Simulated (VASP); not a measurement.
Input of a VASP 6.6.1 run:

INCAR

```
ALGO = Normal ; EDIFF = 1E-7
ENCUT = 520 ; GGA = PE
ISIF = 2 ; ISMEAR = -1
LASPH = T ; LCHARG = F
LREAL = F ; LWAVE = F
NBANDS = 18 ; NELM = 80
PREC = Accurate ; SIGMA = 0.05
```

KPOINTS

```
k-points
0
Gamma
  11 11 11
```

POSCAR

```
AgPd
1.0
    1.4119428162      0.8151855650      4.6343553347
   -1.4119428162      0.8151855650      4.6343553347
    0.0000000000     -1.6303711300      4.6343553347
Ag Pd
1 1
Direct
    0.0000000000      0.0000000000      0.0000000000
    0.5000000000      0.5000000000      0.5000000000
```

Potentials or basis: VASP PAW PBE potentials, release 64 (Ag, Pd).

Command:

```bash
$ cat potpaw_PBE.64/Ag/POTCAR potpaw_PBE.64/Pd/POTCAR > POTCAR
$ mpirun -np 1 vasp_std > vasp.out
```

Problem. Estimate the band gap on the k mesh.

Solution. None (metal or under the smearing width).

Problem. Predict the pressure.

Solution. 3.2 GPa.

Stress tensor (GPa, compression positive):
```
3.28 0.00 0.00
0.00 3.28 0.00
0.00 0.00 3.12
```

The PBE single point behind this (2 atoms in its input) took 2.6 min (wall time) on one MPI rank of Intel Xeon Platinum 8488C (Sapphire Rapids). The host was shared with other jobs, which can slow a run.
